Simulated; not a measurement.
Runs of the program on TaC. Symmetry: Fm-3m, No. 225, cubic system. Conventional cell: a = 4.446 Å, b = 4.446 Å, c = 4.446 Å, α = 90.00°, β = 90.00°, γ = 90.00°. Ta (site symmetry m-3m) is surrounded by 6 C at 2.22 Å. Around C (site symmetry m-3m) lie 6 Ta at 2.22 Å.

```csv
task,level,cell,k mesh,cutoff (eV),gap on the mesh (eV),pressure (GPa),relaxed volume (Å³/atom)
relaxation of cell and atoms,PBEsol,relaxed,10 × 10 × 10,-,-,0.0,10.93
phonons,LDA,as given,7 × 7 × 7,354,none,-,-
relaxation of cell and atoms,LDA,relaxed,10 × 10 × 10,-,-,0.0,10.74
band structure,BLYP,as given,10 × 10 × 10,331,-,17.1,-
relaxation of cell and atoms,PBEsol+D4,relaxed,10 × 10 × 10,-,-,0.0,(a)
phonons,PBEsol,as given,7 × 7 × 7,353,none,-,-
```

Alike in all rows: potentials or basis all-electron LAPW, scalar-relativistic; no spin polarisation; smearing fermi-dirac 0.05 eV; basis error allowed 0.001 eV/atom.

Q: Fill in the values left out.

A: (a) 10.85.

Caveats: the k mesh is thin for a metal, which can move the energy by tens of meV per atom (some runs); a metal's response needs a denser mesh (some runs); so large a pressure means that the cell lies far from this level's equilibrium, or that cutoff or potentials fall short (some runs); spin-orbit coupling is left out, which moves the levels of the heavy elements (some runs).

A k mesh can miss the band edges, and the runs leave out spin-orbit coupling on Ta.

A gap of «none» marks a metal or a gap under the smearing width.

Runs at the PBE level aren't shown here.

Wall-clock times: BLYP band structure (2 atoms), 17 s; PBEsol cell relaxation (2 atoms), 31 s; LDA phonon run, 33 s; PBEsol+D4 cell relaxation (2 atoms), 33 s; PBEsol phonon run, 33 s; LDA cell relaxation (2 atoms), 37 s. They ran on one thread of Arm Neoverse V1. The times give a sense of scale, and aren't a controlled comparison. The hosts were shared with other jobs. The program was a development build.
